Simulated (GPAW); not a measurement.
Here is a GPAW 26.7.0 calculation.

Contents of run.py:

```python
from ase import Atoms
from ase.calculators.mixing import SumCalculator
from ase.filters import FrechetCellFilter
from ase.io import write
from ase.optimize import BFGS
from dftd4.ase import DFTD4
from gpaw import GPAW, PW, setup_paths

setup_paths.insert(0, '.')

atoms = Atoms(['Cu'],
              cell=[[-1.44279332, 1.44279332, 1.37608145],
                    [1.44279332, -1.44279332, 1.37608145],
                    [1.44279332, 1.44279332, -1.37608145]],
              scaled_positions=[[0.0, 0.0, 0.0]],
              pbc=True)

calc = GPAW(mode=PW(600),
            xc='PBEsol',
            kpts={'size': (13, 13, 13), 'gamma': True},
            occupations={'name': 'fermi-dirac', 'width': 0.05},
            nbands=14,
            convergence={'density': 1e-05, 'forces': 0.0001},
            maxiter=150,
            txt='gpaw.txt')
atoms.calc = SumCalculator([calc, DFTD4(method='pbesol')])
opt = BFGS(FrechetCellFilter(atoms), trajectory='relax.traj', logfile='-')
done = opt.run(fmax=0.02, steps=60)
calc.write('gs.gpw')
write('result.traj', atoms)
print('Converged:', done)
print('Cell:', atoms.cell.cellpar().round(4))
print('Volume:', round(atoms.get_volume(), 4))
print(atoms.get_scaled_positions().round(5))
```

Potentials or basis: PAW data sets generated in the run's folder for this functional, pw.

The run is started by

```sh
$ gpaw-setup -f PBEsol Cu
$ OMP_NUM_THREADS=1 python run.py
```

Question: Predict the space group after relaxing (to 0.05 Å).

Answer: I4/mmm (No. 139).

Question: Estimate the relaxed cell.

Answer: a = 2.444 Å, b = 2.444 Å, c = 2.444 Å, α = 108.22°, β = 108.22°, γ = 112.00°.

Question: Predict the relaxed volume.

Answer: 11.21 Å³/atom.

Final structure:
```
CELL_PARAMETERS angstrom
-1.43243 1.43243 1.36641
1.43243 -1.43243 1.36641
1.43243 1.43243 -1.36641
ATOMIC_POSITIONS crystal
Cu 0.00000 0.00000 0.00000
```

Caveat: with this Cu data set, volumes or pressures lay over 1.5 % or 2 GPa off other programs in two to four cells of ten; the real-space grid changes only in steps as the cell moves; pairwise dispersion overbinds metals, which lowers pressure and volume.

Run time: the PBEsol+D4 cell relaxation behind this took 90 s of wall time on one thread of Intel Xeon Platinum 8259CL (Skylake/Cascade Lake). The host was shared with other jobs.
